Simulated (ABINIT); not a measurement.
Runs of ABINIT 10.8.3 (patched build) on YN. It takes space group F-43m (No. 216, cubic). The conventional cell has a = 5.296 Å, b = 5.296 Å, c = 5.296 Å, α = 90.00°, β = 90.00°, γ = 90.00°. Y (site symmetry -43m) has 4 N at 2.29 Å as nearest neighbours. N (site symmetry -43m) has 4 Y at 2.29 Å as nearest neighbours. The cell comes from a database or a generator and needn't be the stable form of this composition.

```tsv
level	gap on the mesh (eV)	pressure (GPa)
revPBE	2.17	(b)
PBEsol	2.00	-4.5
PW91	2.11	-1.5
RPBE	2.20	1.1
r2SCAN	2.46	1.0
PBE	2.10	-1.2
SCAN	2.44	0.6
AM05	2.09	-4.2
WC	1.99	-4.4
BLYP	2.32	2.2
LDA	(a)	-7.1
```

Alike in all rows: task single point; potentials or basis JTH PAW PBE v2.0; no spin polarisation; cell as given; k mesh 9 × 9 × 9; cutoff (eV) 844; smearing fermi-dirac 0.05 eV.

Problem. Estimate the missing entries.

Solution. (a) 2.02; (b) 0.5.

Caveats: an odd mesh through Γ misses points on the zone boundary, where band edges often lie; the PAW data sets were made with another functional, which shifts forces and pressure a little (some runs).

A k mesh can miss the band edges, and the runs leave out spin-orbit coupling on Y.

Timing: 11 timed runs behind this (inputs of 2 atoms) took 26 to 87 s of wall time each (median 32 s), on one thread of Arm Neoverse V2. Among them: LDA single point, 26 s; revPBE single point, 29 s; AM05 single point, 31 s; PBEsol single point, 33 s; PW91 single point, 35 s; SCAN single point, 87 s. This isn't a like-for-like benchmark. The hosts were shared, so the times are rough.
